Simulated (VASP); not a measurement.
# k-point mesh for one kind of calculation, density of states by 0.5 eV bins against centre of the states within 12 eV below the valence top

VASP 6.6.1, density of states with PBEsol. Wanted: density of states by 0.5 eV bins within 8 %; centre of the states within 12 eV below the valence top within 0.03 eV; states at the Fermi level within 8 %.

Each entry is the loosest tested value from which on all tighter ones lie within half of the tolerance of the tightest run of that material's series.

In 5 of the 7 materials the density of states by 0.5 eV bins asks for a tighter value than the centre of the states within 12 eV below the valence top, in 1 it is the other way round, and in 1 both need the same.

| Material | Density of states by 0.5 eV bins: mesh (spacing, 1/Å) | Centre of the states within 12 eV below the valence top: mesh (spacing, 1/Å) | States at the Fermi level: mesh (spacing, 1/Å) |
|---|---|---|---|
| Cr (Im-3m) | 14 × 14 × 14 (0.21) | 14 × 14 × 14 (0.21) | 9 × 9 × 9 (0.33) |
| Mn₃Sn (Fm-3m) | 7 × 7 × 7 (0.25) | 10 × 10 × 10 (0.18) | 15 × 15 × 15 (0.12) |
| Sn (Im-3m) | 20 × 20 × 20 (0.12) | 9 × 9 × 9 (0.26) | 14 × 14 × 14 (0.17) |
| Re (P6_3/mmc) | 22 × 22 × 12 (0.12) | 15 × 15 × 8 (0.18) | 15 × 15 × 8 (0.18) |
| PdIn (Pm-3m) | 13 × 13 × 13 (0.15) | 9 × 9 × 9 (0.21) | 17 × 17 × 17 (0.11) |
| Pd (Fm-3m) | 16 × 16 × 16 (0.17) | 13 × 13 × 13 (0.22) | 19 × 19 × 19 (0.15) |
| Pt (Im-3m) | 16 × 16 × 16 (0.18) | 9 × 9 × 9 (0.31) | 24 × 24 × 24 (0.12) |

The spacing is the largest over the three reciprocal axes, with the factor 2π.

## The tuned input of one series: Mn₃Sn (Fm-3m), density of states

PBEsol; PAW potentials Sn_d, Mn_pv (PBE set).

INCAR.step1:
```
GGA = PS ; ISPIN = 2
MAGMOM = 0 4 4 4 ; LORBIT = 11
ISMEAR = 1 ; SIGMA = 0.1
LWAVE = False ; LCHARG = True
NBANDS = 52 ; PREC = Normal
LASPH = True ; LREAL = False
ALGO = Normal ; EDIFF = 0.001
NELM = 200 ; GGA_COMPAT = False
ENCUT = 270 ; LMAXMIX = 4
KPAR = 8
```

INCAR.step2, as INCAR.step1 but for:
```
- ISMEAR = 1
- SIGMA = 0.1
- LCHARG = True
+ ISMEAR = -5
+ LCHARG = False
+ NEDOS = 1001
+ EMIN = -7.2289
+ EMAX = 17.7711
+ ICHARG = 11
```

KPOINTS.step1:
```
k-points
0
Gamma
  9 9 9
```

KPOINTS.step2:
```
Automatic mesh
0
Gamma
  15 15 15
  0 0 0
```

POSCAR:
```
Mn3Sn
1.0
    0.0000000000      3.0604960000      3.0604960000
    3.0604960000      0.0000000000      3.0604960000
    3.0604960000      3.0604960000      0.0000000000
Sn Mn
1 3
Direct
    0.0000000000      0.0000000000      0.0000000000
    0.5000000000      0.5000000000      0.5000000000
    0.2500000000      0.2500000000      0.2500000000
    0.7500000000      0.7500000000      0.7500000000
```

Commands (each step's output is kept before the next begins):
```
cat potpaw_PBE.64/Sn_d/POTCAR potpaw_PBE.64/Mn_pv/POTCAR > POTCAR
cp INCAR.step1 INCAR
cp KPOINTS.step1 KPOINTS
mpirun -np 8 vasp_std > vasp.out
cp INCAR.step2 INCAR
cp KPOINTS.step2 KPOINTS
mpirun -np 8 vasp_std > vasp.out
```

Time and hardware: 7 timed runs behind this (PBEsol relaxation) took 8.3 to 17 min of wall time each (median 14 min), on 1 to 8 MPI ranks of various AMD EPYC and Intel Xeon processors. The hosts were shared with other jobs, which can slow a run.
